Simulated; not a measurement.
**MgAu: the effect of functional**

The system is MgAu.

```
CELL_PARAMETERS angstrom
3.25900 0.00000 0.00000
0.00000 3.25900 0.00000
0.00000 0.00000 3.25900
ATOMIC_POSITIONS crystal
Au 0.00000 0.00000 0.00000
Mg 0.50000 0.50000 0.50000
```

Alike in all runs:

- Program: an electronic-structure code
- Task: band structure
- Potentials or basis: all-electron LAPW, scalar-relativistic
- Basis error allowed: 0.001 eV/atom
- k mesh: 8 × 8 × 8
- Occupations: fermi-dirac, width 0.05 eV
- Spin: no spin polarisation

```csv
functional,cutoff,pressure (GPa)
PBEsol,206 eV (chosen from the basis error),0.2
LDA,207 eV (chosen from the basis error),?
r2SCAN,206 eV (chosen from the basis error),1.3
```

Problem. What does the run with functional LDA give?

Solution. Pressure -3.1 GPa.

Time and hardware: 3 timed runs behind this (inputs of 2 atoms) needed 11 to 13 s of wall time each, on one thread of Arm Neoverse V1. The hosts were shared, and the program was a development build.
